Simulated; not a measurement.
NaFeO2:

```xyz
4
Lattice="1.5090 0.8712 5.3371 -1.5090 0.8712 5.3371 0.0000 -1.7424 5.3371" Properties=species:S:1:pos:R:3 pbc="T T T"
Fe    0.0000    0.0000    8.0056
Na    0.0000    0.0000    0.0000
O     0.0000    0.0000    3.7604
O     0.0000    0.0000   12.2508
```

The cell is a database's computed one.

* Program: an electronic-structure code
* Task: single point
* Functional: PBE
* Potentials or basis: all-electron LAPW, scalar-relativistic
* Cutoff: 387 eV (chosen from the basis error)
* Basis error allowed: 0.001 eV/atom
* k mesh: 10 × 10 × 10
* Occupations: fermi-dirac, width 0.05 eV
* Spin: collinear spin, ferromagnetic start
* Starting moments: [3.0, 0.0, 0.0, 0.0] μB

On this cell: pressure 5.3 GPa; largest force 0.166 eV/Å; net moment 4.86 μB per cell; site moments Fe +3.96; Na +0.01; O +0.36 μB; band gap on the k mesh none (metal or under the smearing width).

The same run follows on a disturbed copy (atoms moved at random, drawn with an rms of 0.05 Å):

```
Fe Na O
1.0
     1.50900    0.87122    5.33705
    -1.50900    0.87122    5.33705
     0.00000   -1.74245    5.33705
Fe Na O
1 1 2
Direct
  0.48609 0.50312 0.51078
  0.99195 0.03709 0.96726
  0.26708 0.21567 0.22563
  0.76813 0.77898 0.75284
```

Q: What does the disturbed cell give?

A: The energy (extrapolated to zero smearing) moves by +9.8 meV/atom; pressure 6.0 GPa; largest force 0.396 eV/Å; net moment 4.82 μB per cell; site moments Fe +3.92; Na +0.01; O +0.35 μB; band gap on the k mesh none (metal or under the smearing width).

Forces on the atoms (eV/Å):
```
Fe   0.129  0.190  0.159
Na   0.241 -0.113  0.208
O   -0.324 -0.007  0.020
O   -0.046 -0.070 -0.387
```

Stress tensor (GPa, compression positive):
```
5.86 1.32 0.04
1.32 5.67 0.33
0.04 0.33 6.44
```

Caveats: a cell with one magnetic atom can't hold antiferromagnetic order, which such compounds often take; semilocal functionals often make such compounds metallic where correlation or magnetic order opens a gap, which also shifts bond lengths.

Run times: of two timed runs behind this (PBE single point; inputs of 4 atoms), the shorter needed 60 s of wall time and the longer 5.7 min, on 4 threads of Intel Xeon Platinum 8259CL (Skylake/Cascade Lake). Launch command: `dft run input.yaml --threads 4 --pin off --max-ram 12288MiB --backend cpu --events-out ev --progress --plain --runs-dir out`. The hosts were shared with other jobs. The program was a development build.
